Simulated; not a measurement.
The system is TiSe.

```
Se Ti
1.0
     3.55900    0.00000    0.00000
    -1.77950    3.08218    0.00000
     0.00000    0.00000    6.22000
Se Ti
2 2
Cartesian
  1.7795 1.0274 4.6650
  0.0000 2.0548 1.5550
  0.0000 0.0000 3.1100
  0.0000 0.0000 0.0000
```

* Program: an electronic-structure code
* Task: relaxation of cell and atoms
* Functional: PBE
* Dispersion: D4
* Potentials or basis: built-in PAW
* Cutoff: 420 eV (not typed: the program's choice for these potentials)
* k mesh: 9 × 9 × 5
* Occupations: fermi-dirac, width 0.05 eV
* Spin: no spin polarisation

At the start: volume 17.06 Å³/atom.

Q: Where does the relaxation end?

A: It ends after 8 steps and the volume is 16.76 Å³/atom (-1.8 %); space group P6_3/mmc (No. 194, to 0.05 Å).

Step by step:
```
step  energy change (eV)  largest force (eV/Å)  volume (Å³)
   1              0.0000                0.0000        68.23
   2             -0.1713                0.0000        68.42
   3             -0.2333                0.0000        66.67
   4             -0.2377                0.0000        67.12
   5             -0.2380                0.0000        67.02
   6             -0.2386                0.0000        67.02
   7             -0.2386                0.0000        67.04
   8             -0.2386                0.0000        67.04
```

Final structure:
```
CELL_PARAMETERS angstrom
3.38083 0.00000 0.00000
-1.69041 2.92788 0.00000
0.00000 0.00000 6.77220
ATOMIC_POSITIONS crystal
Se 0.66667 0.33333 0.75000
Se 0.33333 0.66667 0.25000
Ti 0.00000 0.00000 0.50000
Ti 0.00000 0.00000 0.00000
```

Caveat: the plane-wave basis is chosen anew once the cell has moved, so the energies of steps on either side of that aren't comparable; pairwise dispersion overbinds metals, which lowers pressure and volume.

The PBE+D4 cell relaxation behind this (4 atoms in its input) took 31 s on 2 threads of Arm Neoverse V1, with a peak memory of 0.4 GiB. The command was `dft run input.yaml --threads 2 --pin off --max-ram 5632MiB --backend cpu --events-out ev --progress --plain --runs-dir out`. The host was shared with other jobs. The program was a development build.
